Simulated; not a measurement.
Geometry optimisation: input, command and trajectory.

```yaml
crystal:
  lattice:
    - [3.3209296471, 0.0, 0.0]
    - [-1.6604648236, 2.8760094386, 0.0]
    - [0.6672128363, 0.0, 14.8269519178]
  atoms:
    - { symbol: Mo, position: [0.6673372486, 0.3346744972, 0.75] }
    - { symbol: Mo, position: [0.3326627514, 0.6653255028, 0.25] }
    - { symbol: Se, position: [0.319018347, 0.6680101836, 0.8625118743] }
    - { symbol: Se, position: [0.6510081635, 0.3319898164, 0.3625118743] }
    - { symbol: Se, position: [0.3489918365, 0.6680101836, 0.6374881257] }
    - { symbol: Se, position: [0.680981653, 0.3319898164, 0.1374881257] }
basis:
  ecutwfc: 420
kpoints:
  mp_grid: { grid: [12, 12, 2] }
hamiltonian:
  xc: pbe
scf:
  occupations: { method: gaussian, width: 0.02 }
output:
  forces: true
  stress: true
  eigenvalues: true
  write_density: true
  write_potential: true
  elf: true
  volumetric_format: npy
relax:
  adjacent_minimum: "off"
  f_tol: 0.008
  max_steps: 40
```

```bash
dft run input.yaml --threads 1 --pin off --max-ram 2560MiB --backend cpu --events-out ev --progress --plain --runs-dir out
```

All numbers below come from an electronic-structure code, DFT PBE, scalar-relativistic, plane waves, PAW.

Of 4 frames 3 are shown, positions in Å and forces in eV/Å; the SCF threshold varies from step to step.

```xyz
6
Lattice="3.3209 0.0000 0.0000 -1.6605 2.8760 0.0000 0.6672 0.0000 14.8270" Properties=species:S:1:pos:R:3:forces:R:3 pbc="T T T" step=1 free_energy_over_end_meV_per_atom=1.60
Mo    2.1609    0.9625   11.1202    0.0000   -0.0074    0.0000
Mo    0.1668    1.9135    3.7067    0.0000    0.0074    0.0000
Se    0.5257    1.9212   12.7884   -0.1915    0.0041    0.0121
Se    1.8526    0.9548    5.3749   -0.1915   -0.0041    0.0121
Se    0.4751    1.9212    9.4520    0.1915    0.0041   -0.0121
Se    1.8020    0.9548    2.0385    0.1915   -0.0041   -0.0121
6
Lattice="3.3209 0.0000 0.0000 -1.6605 2.8760 0.0000 0.6672 0.0000 14.8270" Properties=species:S:1:pos:R:3:forces:R:3 pbc="T T T" step=2 free_energy_over_end_meV_per_atom=0.33
Mo    2.1609    0.9655   11.1202    0.0000   -0.0120    0.0000
Mo    0.1668    1.9105    3.7067    0.0000    0.0120    0.0000
Se    0.4893    1.9235   12.7888    0.0868    0.0065    0.0009
Se    1.8162    0.9525    5.3753    0.0868   -0.0065    0.0009
Se    0.5115    1.9235    9.4516   -0.0868    0.0065   -0.0009
Se    1.8384    0.9525    2.0382   -0.0868   -0.0065   -0.0009
6
Lattice="3.3209 0.0000 0.0000 -1.6605 2.8760 0.0000 0.6672 0.0000 14.8270" Properties=species:S:1:pos:R:3:forces:R:3 pbc="T T T" step=4 free_energy_over_end_meV_per_atom=0.00
Mo    2.1609    0.9671   11.1202    0.0000   -0.0002    0.0000
Mo    0.1668    1.9089    3.7067    0.0000    0.0002    0.0000
Se    0.5012    1.9257   12.7887   -0.0042    0.0005    0.0006
Se    1.8281    0.9503    5.3753   -0.0042   -0.0005    0.0006
Se    0.4996    1.9257    9.4517    0.0042    0.0005   -0.0006
Se    1.8265    0.9503    2.0382    0.0042   -0.0005   -0.0006
```

Time: 2.4 min on 1 thread of Arm Neoverse V1 (shared host), peak memory 0.77 GiB.

The cell holds layers, and where no dispersion correction was added their binding is poorly described.